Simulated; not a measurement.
**Cu3Sn: computed properties**

Computed with DFT PBE, scalar-relativistic, plane waves, PAW.

Plane waves to 420 eV, a k mesh through Γ of 8×8×8 on the computed 8-atom cell and Gaussian smearing (0.10 eV); no spin polarisation.

The structure is relaxed at this level of theory with its symmetry kept. Whether it is the stable form of this composition wasn't checked.

Space group Pmmn:1 (No. 59). a = 4.303 Å, b = 5.544 Å, c = 4.908 Å, α = 90.00°, β = 90.00°, γ = 90.00°
| atom | site | symmetry | x | y | z |
| --- | --- | --- | --- | --- | --- |
| Cu | 2b | mm2 | 0.5000 | 0.0000 | 0.2929 |
| Cu | 4e | m.. | 0.0000 | 0.2458 | 0.1529 |
| Sn | 2a | mm2 | 0.0000 | 0.0000 | 0.6529 |

* Space group: Pmmn (No. 59)
* Volume per atom: 14.63 Å³
* Formation energy from the elements' standard states (uncorrected): +0.011 eV/atom
* Kohn–Sham band gap: none (metal)
* Density of states at the Fermi level: 2.27 states/eV per cell
* Löwdin character within 0.5 eV of the Fermi level: Sn 5p 41 %, Cu 3d 25 %, Cu 4s 14 %, unprojected 13 %
* Bulk modulus: 105 GPa
* Its pressure derivative: 5.1
* Bader charges (e): Cu (2 in the cell) -0.09, Cu (4 in the cell) -0.08, Sn (2 in the cell) 0.26

1 further run of this set didn't finish or converge.

Timing: 7 of the runs behind this took 5.4 s to 3.6 min of wall time each (median 2.8 min), on 1 to 2 threads of Arm Neoverse V2 (where recorded). Of these: PBE single point, 2.8 min on 2 threads; PBE fixed-volume relaxation (4 runs), 2.8 to 3.6 min each on 2 threads. This isn't a like-for-like benchmark. Some hosts were shared with other jobs. The program was a development build.
